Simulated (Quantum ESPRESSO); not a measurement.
Runs of Quantum ESPRESSO 7.5 on AlAs. The structure is cubic, space group F-43m (No. 216). Conventional cell: a = 5.661 Å, b = 5.661 Å, c = 5.661 Å, α = 90.00°, β = 90.00°, γ = 90.00°. As (site symmetry -43m) is surrounded by 4 Al at 2.45 Å. Al (site symmetry -43m) has 4 As at 2.45 Å as nearest neighbours. 

| level | potentials or basis | cell | k mesh | k mesh of the self-consistent run | mesh quality | gap on the mesh (eV) |
| --- | --- | --- | --- | --- | --- | --- |
| PBE | PseudoDojo 0.4.1 SR PBE standard | volume scaled by 0.92 | 4 × 4 × 4 | 8 × 8 × 8 | coarse | 1.28 |
| PBE | PseudoDojo 0.4.1 SR PBE standard | volume scaled by 0.88 | 4 × 4 × 4 | 8 × 8 × 8 | coarse | 1.19 |
| PBE | PseudoDojo 0.4.1 SR PBE standard | volume scaled by 1.08 | 4 × 4 × 4 | 8 × 8 × 8 | coarse | (a) |
| PBE | PseudoDojo 0.4.1 SR PBE standard | volume scaled by 0.96 | 4 × 4 × 4 | 8 × 8 × 8 | coarse | (b) |
| PBEsol | PseudoDojo 0.4.1 SR PBEsol standard | as given | 10 × 10 × 10 | 10 × 10 × 10 | not flagged | 1.33 |
| PBE | PseudoDojo 0.4.1 SR PBE standard | as given | 4 × 4 × 4 | 8 × 8 × 8 | coarse | 1.44 |
| PBE | PseudoDojo 0.4.1 SR PBE standard | volume scaled by 1.04 | 4 × 4 × 4 | 8 × 8 × 8 | coarse | 1.50 |

Alike in all rows: task single point; no spin polarisation; cutoff (eV) 1143; smearing fixed.

Fill in the values left out.

(a) 1.45; (b) 1.37.

Caveats: some runs use coarse meshes.

A k mesh can miss the band edges, and the runs leave out spin-orbit coupling on As.

Wall times with 2 atoms in the input: PBE single point (6 runs), 31 to 83 s each; PBEsol single point, 89 s. They ran on one thread of AMD EPYC 9R45 (Zen 5) or Arm Neoverse V2. Each time covers all that its run computed. The hosts were shared, so the times are rough.
